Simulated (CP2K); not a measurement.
SbAs:

```
CELL_PARAMETERS angstrom
4.29540 0.00000 0.00000
2.40913 3.55621 0.00000
2.40913 1.27785 3.31869
ATOMIC_POSITIONS crystal
Sb 0.50000 0.50000 0.50000
As 0.00000 0.00000 0.00000
```

Measurements of this composition are mostly on another form, of space group No. 160.

* Program: CP2K 2026.2
* Task: single point
* Functional: PBE
* Potentials or basis: POTENTIAL_UZH Sb GTH-PBE-q5, As GTH-PBE-q5; TZVP-MOLOPT-PBE-GTH basis
* Density cutoff: 6123 eV
* k mesh: 8 × 8 × 8
* Occupations: fermi-dirac, width 0.05 eV
* Spin: no spin polarisation

On this cell: pressure -0.4 GPa; largest force under 0.003 eV/Å; band gap on the k mesh none (metal or under the smearing width).

The same run follows on a disturbed copy (atoms moved at random, drawn with an rms of 0.05 Å):

```
CELL_PARAMETERS angstrom
4.29540 0.00000 0.00000
2.40913 3.55621 0.00000
2.40913 1.27785 3.31869
ATOMIC_POSITIONS crystal
Sb 0.48957 0.49832 0.50457
As 0.99150 0.00941 0.00433
```

**Question.** What changes?

**Answer.** The energy (extrapolated to zero smearing) moves by -3.6 meV/atom; pressure -0.3 GPa; largest force 0.274 eV/Å; band gap on the k mesh none (metal or under the smearing width).

Forces on the atoms (eV/Å):
```
Sb  -0.215 -0.161 -0.049
As   0.215  0.162  0.049
```

Stress tensor (GPa, compression positive):
```
-1.85 -1.45 -1.06
-1.45  0.28 -0.57
-1.06 -0.57  0.58
```

The energy falls, though the first cell shows no forces: that form is unstable against this distortion, unless noise or another electronic state is at work.

Caveats: the basis of atomic orbitals isn't converged, which shifts pressures, moduli and gaps.

Of two timed runs behind this (PBE single point; inputs of 2 atoms), the shorter needed 18 s of wall time and the longer 23 s, on one thread of Arm Neoverse V1. Launch command: `OMP_NUM_THREADS=1 cp2k.psmp -i sbas_scf.inp -o sbas_scf.out`. The hosts were shared with other jobs, which can slow a run.
